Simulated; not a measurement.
Input of a run:

Contents of input.yaml:

```yaml
crystal:
  lattice:
    - [3.52992, 0.0, 0.0]
    - [0.0, 3.74112, 0.0]
    - [0.0, 0.0, 6.217]
  atoms:
    - { symbol: Ta, position: [0.0, 0.0, 0.0] }
    - { symbol: Ta, position: [0.5, 0.0, 0.5] }
    - { symbol: O, position: [0.0, 0.5, 0.0] }
    - { symbol: O, position: [0.5, 0.0, 0.0] }
    - { symbol: O, position: [0.5, 0.5, 0.5] }
    - { symbol: O, position: [0.0, 0.0, 0.681] }
    - { symbol: O, position: [0.0, 0.0, 0.319] }
hamiltonian:
  xc: pbe
  pseudopotentials: { kind: paw }
kpoints:
  mp_grid: { grid: [5, 5, 4] }
scf:
  occupations: { method: fermi_dirac, width: 0.05 }
output:
  forces: true
  stress: true
  eigenvalues: true
  write_density: true
  write_potential: true
  elf: true
  volumetric_format: npy
relax:
  f_tol: 0.01
  max_steps: 40
```

Potentials or basis: built-in PAW.

Launch:

```sh
$ dft run input.yaml --threads 4 --pin off --max-ram 11264MiB --backend cpu --events-out ev --progress --plain --runs-dir out
```

Question: Estimate the energy gained by relaxing.

Answer: 1.1 meV/atom.

Question: What does it give for the band gap on the k mesh?

Answer: 0.86 eV, indirect (least direct gap 1.16 eV).

The path:
```csv
step,energy change (eV),largest force (eV/Å)
1,0.0000,0.6240
2,-0.0073,0.1653
3,-0.0079,0.0002
4,-0.0079,0.0002
```

Caveat: odd divisions of the mesh miss points on the zone boundary, where band edges often lie, so the gap on the mesh can be too wide; spin-orbit coupling is left out, which moves the levels of the heavy elements. A k mesh can miss the band edges.

The PBE relaxation behind this (7 atoms in its input) needed 2.9 s on 4 threads of Intel Xeon Platinum 8488C (Sapphire Rapids), with a peak memory of 0.49 GiB. The host was shared, and the program was a development build.
